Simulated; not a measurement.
Runs of the program on LaC2. Symmetry: I4/mmm, No. 139, tetragonal system. The conventional cell has a = 3.934 Å, b = 3.934 Å, c = 6.572 Å, α = 90.00°, β = 90.00°, γ = 90.00°. La (site symmetry 4/mmm) is surrounded by 10 C at 2.65 to 2.85 Å. C (site symmetry 4mm) is surrounded by 1 C at 1.27 Å.

| task | level | spin | cell | k mesh | cutoff (eV) | points for each segment of the path | mesh quality | gap on the mesh (eV) | pressure (GPa) | largest force (eV/Å) |
| --- | --- | --- | --- | --- | --- | --- | --- | --- | --- | --- |
| band structure | HSE06 | off | as given | 5 × 5 × 5 | 420 | 4 | coarse | none | 0.4 | 0.54 |
| band structure | r2SCAN | SOC, no magnetisation | as given | 7 × 7 × 7 | 500 | 14 | not flagged | none | 1.8 | 0.77 |
| band structure | r2SCAN | off | as given | 10 × 10 × 10 | 500 | 14 | not flagged | none | 1.8 | (a) |
| relaxation of cell and atoms | BLYP | off | relaxed | 10 × 10 × 10 | 420 | - | not flagged | - | 0.0 | - |

Alike in all rows: potentials or basis built-in PAW; smearing fermi-dirac 0.05 eV.

Task: Fill in the values left out.

Result: (a) 0.78.

Caveats: some runs use coarse meshes; the PAW data sets come from PBE, with cores solved anew for the run's functional, which leaves a small shift of forces and pressure; the magnetic or orbital state may not be the lowest (some runs); spin-orbit coupling is left out, which moves the levels of the heavy elements (some runs); the thresholds are loose for stress (some runs); the plane-wave basis is chosen anew once the cell has moved, so the energies of steps on either side of that aren't comparable (some runs).

A k mesh can miss the band edges, and rows without SOC leave out spin-orbit coupling on La.

A gap of «none» marks a metal or a gap under the smearing width.

Runs at the PBE level aren't shown here.

Wall time of the runs with 3 atoms in the input: r2SCAN band structure, 9 s; BLYP cell relaxation, 19 s; r2SCAN band structure with spin-orbit coupling, 38 s; HSE06 band structure, 5 min. They ran on 2 threads of Intel Xeon Platinum 8259CL (Skylake/Cascade Lake) or Intel Xeon Platinum 8375C (Ice Lake). Launch command: `dft run input.yaml --threads 2 --pin off --max-ram 5632MiB --backend cpu --events-out ev --progress --plain --runs-dir out`. The times give a sense of scale, and aren't a controlled comparison. The hosts were shared, so the times are rough. The program was a development build.
